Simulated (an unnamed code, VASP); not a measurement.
# ZnO (P6_3mc): VASP beside the unnamed code

One calculation is typed for both programs; each brings its own data sets. How far apart do they land? The cell is taken from a series of runs on this material, whose earlier steps may have relaxed, scaled, displaced or heated it; both programs get it as it stands.

Method: plane waves, with VASP 6.6.1 beside it; PBEsol, in the unnamed code.

**1. Set-up**

It takes space group P6_3mc (No. 186, hexagonal). The conventional cell has a = 3.230 Å, b = 3.230 Å, c = 5.214 Å, α = 90.00°, β = 90.00°, γ = 120.00°. Nearest to Zn lie 4 O at 1.97 to 1.98 Å. Nearest to O lie 4 Zn at 1.97 to 1.98 Å. Farther neighbours and most contacts between anions are not listed.

**2. The unnamed code: single point, PBEsol**

The unnamed code runs on its default PAW (the set named soft_2) files.

With cell and atoms fixed, the geometry can't cause a difference; cores, projectors, grids and the points listed under the comparison can.

Contents of input.yaml:

```yaml
crystal:
  lattice:
    - [3.23007415, 0.0, 0.0]
    - [-1.615037073333, 2.79732627, 0.0]
    - [0.0, 0.0, 5.21409914]
  atoms:
    - { symbol: Zn, position: [0.3333333333333, 0.6666666666667, 0.500029882] }
    - { symbol: Zn, position: [0.6666666666667, 0.3333333333333, 2.9882e-05] }
    - { symbol: O, position: [0.6666666666667, 0.3333333333333, 0.378980118] }
    - { symbol: O, position: [0.3333333333333, 0.6666666666667, 0.878980118] }
basis:
  ecutwfc: 420.0
  ecutrho_ratio: 4
  xc_grid: 2
  fft_grid_basis: typed
  precision: f64
kpoints:
  mp_grid: { grid: [6, 6, 4], shift: [0.5, 0.5, 0.5] }
  band_path: { path: [VBM, CBM], npoints: 1 }
hamiltonian:
  xc: pbesol
  pseudopotentials: { kind: paw }
scf:
  max_iter: 120
  self_checks: high
  occupations: { method: fixed }
output:
  forces: true
checkpoint:
  write: "../host.point.run"
  compress: false
  write_wavefunctions: true
  write_every: 100000
```

Started as:

```console
dft run input.yaml --threads 4 --pin off --max-ram 14131MiB --backend cpu --events-out ev --progress --plain --runs-dir out
```

Numbers of over 12 decimals in the logs are rounded to 6 here.

Log:

```text
Warning: crystal.symmetry: narrowed to the stabiliser of the k-point mesh — unitary ops 12 → 4; excluded 8 operations that carry a point of the 6×6×4 mesh (shift [0.5, 0.5, 0.5]) off the mesh (the run samples exactly the mesh kpoints.mp_grid names, as under crystal.symmetry.detect: false, and its converged state has the mesh's symmetry, not the crystal's; ε∞, the Born charges and the force constants of a linear response (`dielectric:` by the response, `phonons.method: dfpt`) are averaged over those of the crystal's operations that the state keeps within a tolerance, where `mesh_tensors`, `unaveraged_element` or `gamma_mean_max_change_ev_ang2` stands beside them; [rest of the remark cut]
Engine: dft, aarch64-unknown-linux-gnu
Pseudopotentials: kind: paw
Pseudopotential: Zn, paw, valence charge 12, recommended cutoff 420 eV (normal), Zn.paw
Pseudopotential: O, paw, valence charge 6, recommended cutoff 420 eV (normal), O.paw
Functional definition: PBEsol
  exchange = pbesol_x
  correlation = pbesol_c
Crystal: 4 atoms, lattice volume = 47.112 Å³
Basis set: ecut = 420 eV, 941 PW (Γ), exchange–correlation on 48×48×72 points (8 copies of the dense FFT grid, shifted against one another)
Bands: 22, of which v1, the nominal top of the filled ones, is band 18 counted from 1 (17 counted from 0)
Symmetry: 4 space group operations
k-points: 24 of 144 (time reversal used)
Non-local potential: Zn, projectors of the file, l = 0: 2, l = 1: 2, l = 2: 3, l = 3: 1
Non-local potential: O, projectors of the file, l = 0: 2, l = 1: 2, l = 2: 1
PAW form: soft (Blöchl's): semilocal exchange-correlation on the pseudo side does not see the compensation charge
PAW frozen core: Zn, regenerated for the run's functional, and the local potential with it (the file was generated under x = pbe(κ = 0.804, μ = 0.219515), c = pbe(β = 0.066725))
PAW frozen core: O, regenerated for the run's functional, and the local potential with it (the file was generated under x = pbe(κ = 0.804, μ = 0.219515), c = pbe(β = 0.066725))
PAW one-centre angular grid: Zn, 590 points (default); XC on 64 Gauss nodes
PAW one-centre angular grid: O, 110 points (default); XC on 64 Gauss nodes
Initial density: superposition of atomic densities (neutral atoms: chi_scale 0, normalization atom), corrected by the library's trained network
Initial wavefunctions: pseudopotential atomic-orbital guess
Functional: x = pbesol(κ = 0.804, μ = 0.123457), c = pbesol(β = 0.046)
SCF iter   1: F=—  HF=-7684.283469 eV  |F-HF|=—  |Δ(HF+E_count)|=         —  Δρ=1.58e-2  dr2=9.47e-2  ethr=1.77e-3  ⟨swp⟩=5.2  Hψ=2072  notcnv=0  defer=47
preconditioner: auto → Resta (q_TF=auto, 2.609 Å⁻¹)  ε∞=7.6  [insulator: Δε(μ)=1.547 eV  Ē_g=12.617 eV  n_scr=22 (ndim 8)  ℏωp=32.5 eV  f_vac=0.032  ε∞_Penn≈7.6]
SCF iter   2: F=—  HF=-7684.258824 eV  |F-HF|=—  |Δ(HF+E_count)|=   2.46e-2  Δρ=2.09e-3  dr2=1.02e-3  ethr=2.63e-4  ⟨swp⟩=3.0  Hψ=1200  notcnv=0  defer=48
SCF iter   3: F=—  HF=-7684.258826 eV  |F-HF|=—  |Δ(HF+E_count)|=   1.94e-6  Δρ=1.17e-3  dr2=4.90e-4  ethr=2.84e-6  ⟨swp⟩=2.0  Hψ=572  notcnv=0  defer=48
SCF iter   4: F=—  HF=-7684.258829 eV  |F-HF|=—  |Δ(HF+E_count)|=   3.20e-6  Δρ=2.88e-4  dr2=2.40e-5  ethr=1.36e-6  ⟨swp⟩=3.0  Hψ=955  notcnv=0  defer=26
SCF iter   5: F=—  HF=-7684.258844 eV  |F-HF|=—  |Δ(HF+E_count)|=   1.52e-5  Δρ=1.51e-4  dr2=9.57e-6  ethr=6.65e-8  ⟨swp⟩=2.0  Hψ=912  notcnv=0
SCF iter   6: F=—  HF=-7684.258841 eV  |F-HF|=—  |Δ(HF+E_count)|=   2.87e-6  Δρ=4.56e-5  dr2=8.94e-7  ethr=2.66e-8  ⟨swp⟩=2.0  Hψ=912  notcnv=0
SCF iter   7: F=-7684.258841 eV  HF=-7684.258841 eV  |F-HF|=5.29e-9  |Δ(HF+E_count)|=   2.51e-7  Δρ=1.43e-5  dr2=9.10e-8  ethr=2.78e-10  ⟨swp⟩=6.9  Hψ=2678  notcnv=0
SCF 1 converged in 7 iterations: F = -7684.258841 eV  dr2 = 9.10e-8
  greatest PAW one-centre occupation: 0.987 electrons in one spin orbital (limit 2), on the Zn atom at site 0 (counted from 0), in its partial waves of l = 2
NSCF: frozen V_eff on 52 k-points
NSCF: frozen V_eff on 52 k-points
[...]
SCF converged after 7 iterations
Free energy (F): -7684.258841 eV
Harris-Foulkes:  -7684.258841 eV  (|F-HF|=5.29e-9)
Internal energy: -7684.258841 eV  (E = F + TS)
E sigma→0 (E₀):  -7684.258841 eV
Fermi energy:    7.141056 eV
--- Per-component energies (eV) ---
  E_band       = 63.820482
  E_kinetic    = 610.788554
  E_local      = -3986.032566  (includes V_loc(G=0)·N_el)
  E_nonlocal   = 1338.085153
  E_hartree    = 1633.792343
  E_xc         = -415.071929
  E_vxc        = -289.609555  (∫ρ·V_xc dr)
  E_paw        = -3894.539883  (= ΣΔE_a)
  E_vpaw       = -877.018242  (= ΣTr[D̂ρ^β])
  E_aug_tail   = 0.004185  (compensation charges beyond the density's cutoff)
  E_ewald      = -2972.949983
  E_core_change = 1.665286  (= ΣΔE_core)
  E_smearing   = -0.000000  (= −TS)
  E_closure    = -0.000000  (closes the sum)
  Σ components = -7684.258841   (vs F -7684.258841, Δ=0.00e0)
--- Forces (eV/Å), atoms counted from 1 ---
  atom   1  Zn     0.00036656    -0.00021163     0.00020778
  atom   2  Zn    -0.00036656     0.00021163     0.00020778
  atom   3  O      0.00016884    -0.00009748    -0.00020396
  atom   4  O     -0.00016884     0.00009748    -0.00020396
  max |Σ_I F_I| component: 7.65e-6 eV/Å
--- Band table (eV; the first three rows and the last of 24) ---
  k-point 0: bands = [... 14 lower, 5.9721, 6.2839, 6.9478, 7.0210, 9.3571, 13.0360, 15.4514, 18.4118]
  k-point 1: bands = [... 14 lower, 6.0848, 6.4080, 6.5891, 6.7708, 10.4794, 11.9220, 16.3810, 17.9813]
  k-point 2: bands = [... 14 lower, 5.0458, 5.4342, 6.5150, 6.5670, 11.1484, 14.2996, 15.5013, 16.3449]
  k-point 23: bands = [... 14 lower, 5.3528, 5.4988, 6.0273, 6.0818, 12.3967, 13.1965, 15.5791, 15.8390]
```

Wall time 2.1 s (4 threads of Arm Neoverse V2, shared host); peak memory 0.27 GiB.

The column dr2 measures how far the density is from self-consistency, as an energy; F and HF (Harris–Foulkes) agree once it is small.

[end of part 1 of 2]

[Lines on the potential files, build, host, timing and source positions are cut from VASP's logs without a mark.]

[Logs are printed without paths, hosts, clocks, repeated set-up lines and the standing remarks that a program may print on its own settings, such as how far it seeks lower states.]

[Hosts, paths, dates, database ids (printed as entryN), source tags and the programs' standing remarks are cut or masked in the printed files.]

[VASP runs that did not converge can be left out without a line of their own.]
